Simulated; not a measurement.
Runs of the program on ThBr4. It takes space group I4_1/amd (No. 141, tetragonal). The conventional cell has a = 8.931 Å, b = 8.931 Å, c = 7.963 Å, α = 90.00°, β = 90.00°, γ = 90.00°. Th (site symmetry -4m2) is surrounded by 8 Br at 2.85 to 3.12 Å. Around Br (site symmetry m) lie 2 Th at 2.85 to 3.12 Å.

| task | level | potentials or basis | spin | U | cell | k mesh | cutoff (eV) | smearing | points for each segment of the path | hubbard projectors | double counting | gap on the mesh (eV) | pressure (GPa) | largest force (eV/Å) |
| --- | --- | --- | --- | --- | --- | --- | --- | --- | --- | --- | --- | --- | --- | --- |
| band structure | rPW86-PBE+D3(BJ) | built-in PAW earlier set | off | - | atoms moved at random, drawn with an rms of 0.05 Å | 4 × 4 × 4 | 800 | fermi-dirac 0.025 eV | 10 | - | - | 3.00 | 2.7 | 0.73 |
| single point | PBE | built-in PAW | off | - | as given | 5 × 5 × 5 | 420 | fermi-dirac 0.05 eV | - | - | - | 2.96 | (b) | 0.15 |
| single point | PBE | built-in PAW | off | - | atoms moved at random, drawn with an rms of 0.05 Å | 5 × 5 × 5 | 420 | fermi-dirac 0.05 eV | - | - | - | 2.94 | 2.0 | 0.86 |
| ladder of functionals | RPBE+U | built-in PAW | SOC, no magnetisation | Th f U = 8 eV | as given | 5 × 5 × 5 | 420 | fermi-dirac 0.1 eV | - | ortho-atomic | amf | (a) | 3.5 | 0.11 |

Question: Estimate the missing entries.

Answer: (a) 2.79; (b) 1.8.

Caveats: spin-orbit coupling is left out, which moves the levels of the heavy elements (some runs); odd divisions of the mesh miss points on the zone boundary, where band edges often lie, so the gap on the mesh can be too wide (some runs); the PAW data sets come from PBE, with cores solved anew for the run's functional, which leaves a small shift of forces and pressure (some runs); the magnetic or orbital state may not be the lowest (some runs).

A k mesh can miss the band edges, and rows without SOC leave out spin-orbit coupling on Br, Th.

The runs don't all hold the same shells in valence.

Cost: 4 timed runs behind this (inputs of 10 atoms) took 13 s to 14 min of wall time each, on 4 threads of Arm Neoverse N1. Of these: PBE single point (2 runs), 13 to 41 s each; rPW86-PBE+D3(BJ) band structure, 14 min. Launch command: `dft run input.yaml --threads 4 --pin off --max-ram 10240MiB --backend cpu --events-out ev --progress --plain --runs-dir out`. Each time covers all that its run computed. The hosts were shared, and the program was a development build.
